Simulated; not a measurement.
Runs of the program on LaP. Symmetry: Fm-3m, No. 225, cubic system. The conventional cell has a = 6.025 Å, b = 6.025 Å, c = 6.025 Å, α = 90.00°, β = 90.00°, γ = 90.00°. La (site symmetry m-3m) has 6 P at 3.01 Å as nearest neighbours. P (site symmetry m-3m) has 6 La at 3.01 Å as nearest neighbours.

```csv
task,level,U,cell,smearing,hubbard projectors,double counting,gap on the mesh (eV),pressure (GPa)
single point,LDA,-,as given,gaussian 0.1 eV,-,-,none,-3.2
single point,RPBE,-,as given,gaussian 0.05 eV,-,-,none,(a)
single point,RPBE+D4,-,as given,gaussian 0.05 eV,-,-,none,-0.7
relaxation of cell and atoms,LDA+U,La f U = 8 eV,relaxed,gaussian 0.01 eV,ortho-atomic (the default),fll (the default),none,0.0
```

Alike in all rows: potentials or basis built-in PAW; no spin polarisation; k mesh 8 × 8 × 8; cutoff (eV) 420.

Question: Estimate the missing entries.

Answer: (a) 2.8.

Caveats: the PAW data sets come from PBE, with cores solved anew for the run's functional, which leaves a small shift of forces and pressure; pairwise dispersion overbinds metals, which lowers pressure and volume (some runs); the magnetic or orbital state may not be the lowest (some runs); the plane-wave basis is chosen anew once the cell has moved, so the energies of steps on either side of that aren't comparable (some runs); U without spin polarisation on a metal has little footing (some runs); the U is typed as a test and isn't derived for this compound (some runs).

A k mesh can miss the band edges, and the runs leave out spin-orbit coupling on La.

A gap of «none» marks a metal or a gap under the smearing width.

Wall times with 2 atoms in the input: RPBE single point, 1.8 s; LDA single point, 2 s; RPBE+D4 single point, 2.1 s; LDA+U cell relaxation, 14 s. They ran on one thread of Intel Xeon at 2.3 GHz. Launch command: `dft run input.yaml --threads 1 --pin off --max-ram 3584MiB --backend cpu --events-out ev --progress --plain --runs-dir out`. This isn't a like-for-like benchmark. The hosts were shared with other jobs. The program was a development build.
